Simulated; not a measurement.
Method: DFT PBE, scalar-relativistic, plane waves, PAW.

Cutoff 420 eV; k points 10×10×8 on the computed 3-atom cell (Γ-centred); Gaussian smearing, width 0.10 eV; no spin polarisation.

```
CELL_PARAMETERS angstrom
3.79608 0.19013 -0.17867
-1.73339 3.38261 0.17867
-0.23532 0.13586 5.62384
ATOMIC_POSITIONS crystal
Ba 0.00189 0.99811 0.99550
Si 0.33386 0.66614 0.42935
Si 0.66424 0.33576 0.57514
```

Is this geometry at equilibrium? Which atom feels the largest force?

It isn't. Atom 2 (Si) feels (-1.49, 0.86, 0.10) eV/Å, 1.728 eV/Å in size.

Give all forces and the stress.

| atom | Fx | Fy | Fz |
| --- | --- | --- | --- |
| Ba1 | 0.032 | -0.019 | 0.069 |
| Si2 | -1.494 | 0.863 | 0.102 |
| Si3 | 1.462 | -0.844 | -0.172 |
Stress (GPa, compression positive):
```
13.85 -9.13  9.19
-9.13  3.30 -5.31
 9.19 -5.31  1.21
```

The PBE single point behind this (3 atoms in its input) took 58 s on one thread (processor not recorded). The program was a development build.
